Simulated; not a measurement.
Y2Ge2O7: Field gradients at the nuclei

The cell is a Materials Project structure (computed, not necessarily an observed phase), taken as it stands.

```cif
data_Y2Ge2O7
_symmetry_space_group_name_H-M 'Fd-3m:1'
_symmetry_Int_Tables_number 227
_cell_length_a 9.9202
_cell_length_b 9.9202
_cell_length_c 9.9202
_cell_angle_alpha 90.000
_cell_angle_beta 90.000
_cell_angle_gamma 90.000
loop_
_atom_site_label
_atom_site_type_symbol
_atom_site_symmetry_multiplicity
_atom_site_Wyckoff_symbol
_atom_site_fract_x
_atom_site_fract_y
_atom_site_fract_z
Y Y 16 d 0.3750 0.1250 0.8750
Ge Ge 16 c 0.6250 0.6250 0.1250
O9 O 48 f 0.7016 0.5000 0.0000
O13 O 8 b 0.0000 0.0000 0.5000
```

One atom of each set is listed; the run and its k-mesh use a cell of 22 atoms with edges of 7.01, 7.01, 7.01 Å.

All values are calculated (DFT, PBE, plane waves and PAW, scalar-relativistic, 420 eV cutoff, Γ-centred 4×4×4 k-points, Fermi–Dirac smearing 0.02 eV), not measured.

V_zz is the principal component of the electric field gradient with the largest magnitude, η = (V_xx − V_yy)/V_zz and C_Q = eQV_zz/h.

⁷³Ge: I = 9/2, Q = -196.0 mb; ¹⁷O: I = 5/2, Q = -25.58 mb. Q values from Pyykkö, Mol. Phys. 116, 1328 (2018).

| site | atoms | first shell | V_xx, V_yy, V_zz (10²¹ V/m²) | η | C_Q (MHz) |
| --- | --- | --- | --- | --- | --- |
| Y | 4 | 8 O at 2.15–2.46 Å | 6.40, 6.40, -12.79 | 0.00 | – |
| Ge | 4 | 6 O at 1.91 Å | -0.75, -0.75, 1.49 | 0.00 | -7.07 |
| O9 | 12 | 2 Ge at 1.91 Å, angle 133°; also 2 Y at 2.46 Å | -0.43, -6.69, 7.12 | 0.88 | -4.40 |
| O13 | 2 | 4 Y at 2.15 Å | 0.00, 0.00, 0.00 | – | 0 |

An axis of threefold or higher order runs through Y and Ge, so V_zz lies along it and η is zero. O13 sits on a cubic site, where every gradient vanishes.

Y has no stable isotope with a ground-state quadrupole moment in the table, so no C_Q is given.

At this cell the PBE pressure is 6 GPa, so with PBE the cell would grow if it were relaxed. The entry's cell may itself be off. The largest force is 0.3 eV/Å, so the atoms aren't at the calculated equilibrium and relaxing them would move these values. Without spin–orbit coupling (the program notes it for Y) the gradients can shift by some per cent, and by up to a factor of two, as the program warns.

The run took 43 s of wall time (43 s of CPU time) and 0.67 GiB at its peak, on 1 thread of Arm Neoverse N1 (aarch64; 8 cores open to the job, memory cap 2.5 GiB, no GPU), a shared host with a load of 0.7 a core.
